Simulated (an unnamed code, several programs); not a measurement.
A 12-atom cell of KAlMo2O8 (P-3m1) from a materials database, relaxed with PBE in the unnamed code (plane waves, PAW): space group P-3m1 (No. 164), trigonal; conventional cell a = 5.611 Å, c = 7.352 Å, 16.70 Å³ an atom. K has 12 O at 2.98–3.25 Å; Al has 6 O at 1.91 Å; Mo has 4 O at 1.73–1.79 Å; O has 1 Mo at 1.79 Å and 1 Al at 1.91 Å and 1 K at 2.98 Å; O has 1 Mo at 1.73 Å and 3 K at 3.25 Å. The cell was then scaled with its shape and fractional coordinates held, which makes it stiffer than a relaxed compression. The values are computed, spin-unpolarised, and not measurements.

```tsv
V (Å³/atom)	E (meV/atom)
15.699	27.80
16.701	0.00
17.202	6.05
17.703	22.88
```

Q: Pass a cubic E = c₀ + c₁u + c₂u² + c₃u³, with u = V − 16.826 Å³, through these points.

A: c₀ = 0.40, c₁ = +6.252, c₂ = 24.300, c₃ = -2.5049 (meV and Å³).

Q: Where is the minimum, and what bulk modulus follows?

A: dE/du = 0 at u = -0.126, so V₀ = 16.70 Å³. B = V₀ d²E/dV² = 16.70 × (2c₂ + 6c₃u) = 16.70 × 50.496 = 843 meV/Å³, and 1 meV/Å³ is 0.16022 GPa: 135 GPa. A third-order Birch-Murnaghan fit to all five points gives 16.70 Å³ and 134 GPa.

Q: Predict the energy and the pressure at the withheld volume, 16.200 Å³.

A: With u = -0.626: E ≈ 6.62 meV and P = −dE/dV ≈ +4.34 GPa. The run gives 6.57 meV and, from its stress, +4.32 GPa.

Timing: 5 of the runs behind this (PBE single point; inputs of 12 atoms) needed 6.7 to 8.8 s of wall time each (median 8 s), on 2 threads of Intel Xeon Platinum 8375C (Ice Lake). Launch command: `dft run input.yaml --threads 2 --pin off --max-ram 3686MiB --backend cpu --events-out ev --progress --plain --runs-dir out`. The hosts were shared, and the unnamed code was a development build.
